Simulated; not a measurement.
# Field gradients at the nuclei in CaB2H12O10

The cell is a structure deposited in the COD whose atoms were relaxed with PBE, the cell held.

Space group P2/c (No. 13); a = 8.0120, b = 6.6490, c = 8.0060 Å, β = 104.21°.

| site | Wyckoff | site symmetry | x | y | z |
| --- | --- | --- | --- | --- | --- |
| Ca | 2e | 2 | 0.0000 | 0.0296 | 0.2500 |
| B | 4g | 1 | 0.1838 | 0.7253 | 0.0674 |
| H7 | 4g | 1 | 0.6641 | 0.1678 | 0.6966 |
| H11 | 4g | 1 | 0.6470 | 0.7685 | 0.5852 |
| H15 | 4g | 1 | 0.9191 | 0.6602 | 0.9874 |
| H19 | 4g | 1 | 0.6352 | 0.6724 | 0.9256 |
| H23 | 4g | 1 | 0.6232 | 0.9070 | 0.9036 |
| H27 | 4g | 1 | 0.7850 | 0.5204 | 0.7580 |
| O31 | 4g | 1 | 0.2246 | 0.5167 | 0.1260 |
| O35 | 4g | 1 | 0.9956 | 0.7754 | 0.0331 |
| O39 | 4g | 1 | 0.2274 | 0.7481 | 0.8994 |
| O43 | 4g | 1 | 0.2689 | 0.8820 | 0.1908 |
| O47 | 4g | 1 | 0.4206 | 0.2068 | 0.0395 |

One atom of each set is listed.

Level of theory: DFT, PBE, plane waves and PAW, scalar-relativistic, 420 eV cutoff, Γ-centred 3×4×3 k-points, Fermi–Dirac smearing 0.02 eV.

V_zz is the principal component of the electric field gradient with the largest magnitude, η = (V_xx − V_yy)/V_zz and C_Q = eQV_zz/h.

43Ca: I = 7/2, Q = -40.80 mb; B-11: I = 3/2, Q = 40.59 mb; 2H: I = 1, Q = 2.858 mb; 17O: I = 5/2, Q = -25.58 mb. Nuclear quadrupole moments: year-2017 set (Pyykkö).

```json
{"site": "Ca", "atoms": "2", "first shell": "8 O at 2.42–2.62 Å", "V_zz (10²¹ V/m²)": "-0.51", "η": "0.42", "C_Q (MHz)": "0.504"}
{"site": "B", "atoms": "4", "first shell": "4 O at 1.47–1.50 Å", "V_zz (10²¹ V/m²)": "-0.19", "η": "0.90", "C_Q (MHz)": "-0.182"}
{"site": "H7", "atoms": "4", "first shell": "1 O at 0.99 Å; also 1 O at 1.86 Å", "V_zz (10²¹ V/m²)": "3.39", "η": "0.09", "C_Q (MHz)": "0.234"}
{"site": "H11", "atoms": "4", "first shell": "1 O at 0.99 Å; also 1 O at 1.77 Å", "V_zz (10²¹ V/m²)": "3.12", "η": "0.08", "C_Q (MHz)": "0.215"}
{"site": "H15", "atoms": "4", "first shell": "1 O at 0.99 Å; also 1 O at 1.74 Å", "V_zz (10²¹ V/m²)": "3.10", "η": "0.08", "C_Q (MHz)": "0.214"}
{"site": "H19", "atoms": "4", "first shell": "1 O at 0.99 Å; also 1 O at 1.80 Å", "V_zz (10²¹ V/m²)": "3.19", "η": "0.12", "C_Q (MHz)": "0.220"}
{"site": "H23", "atoms": "4", "first shell": "1 O at 0.99 Å; also 1 O at 1.90 Å", "V_zz (10²¹ V/m²)": "3.25", "η": "0.11", "C_Q (MHz)": "0.225"}
{"site": "H27", "atoms": "4", "first shell": "1 O at 0.98 Å; also 1 O at 1.96 Å", "V_zz (10²¹ V/m²)": "3.64", "η": "0.06", "C_Q (MHz)": "0.252"}
{"site": "O31", "atoms": "4", "first shell": "1 H at 0.98 Å, 1 B at 1.47 Å, angle 118°; also 2 H at 1.74–1.80 Å", "V_zz (10²¹ V/m²)": "11.49", "η": "0.80", "C_Q (MHz)": "-7.10"}
{"site": "O35", "atoms": "4", "first shell": "1 H at 0.99 Å, 1 B at 1.50 Å, angle 113°; also 2 Ca at 2.42–2.62 Å", "V_zz (10²¹ V/m²)": "10.32", "η": "0.77", "C_Q (MHz)": "-6.38"}
{"site": "O39", "atoms": "4", "first shell": "1 H at 0.99 Å, 1 B at 1.48 Å, angle 111°; also 1 H at 1.96 Å, 1 Ca at 2.42 Å", "V_zz (10²¹ V/m²)": "10.35", "η": "0.83", "C_Q (MHz)": "-6.40"}
{"site": "O43", "atoms": "4", "first shell": "1 H at 0.99 Å, 1 B at 1.48 Å, angle 116°; also 1 H at 1.90 Å, 1 Ca at 2.52 Å", "V_zz (10²¹ V/m²)": "11.24", "η": "0.74", "C_Q (MHz)": "-6.95"}
{"site": "O47", "atoms": "4", "first shell": "2 H at 0.99 Å, angle 105°; also 2 H at 1.77–1.86 Å", "V_zz (10²¹ V/m²)": "-12.52", "η": "0.84", "C_Q (MHz)": "7.74"}
```

At H7, H11, H15, H19, H23 and H27 V_zz points along its bond to O (within 2°) in each case.

The lattice is static: at room temperature water may turn and average the couplings of its hydrogen. The entry's hydrogen positions were far off; the other atoms hardly move on relaxation.

Cost: the run behind this (50 atoms in its input) took 7.7 min of wall time on one thread of Arm Neoverse V1. Launch command: `dft run input.yaml --threads 1 --pin off --max-ram 3072MiB --backend cpu --events-out ev --progress --plain --runs-dir out`. The host was shared, and the program was a development build.
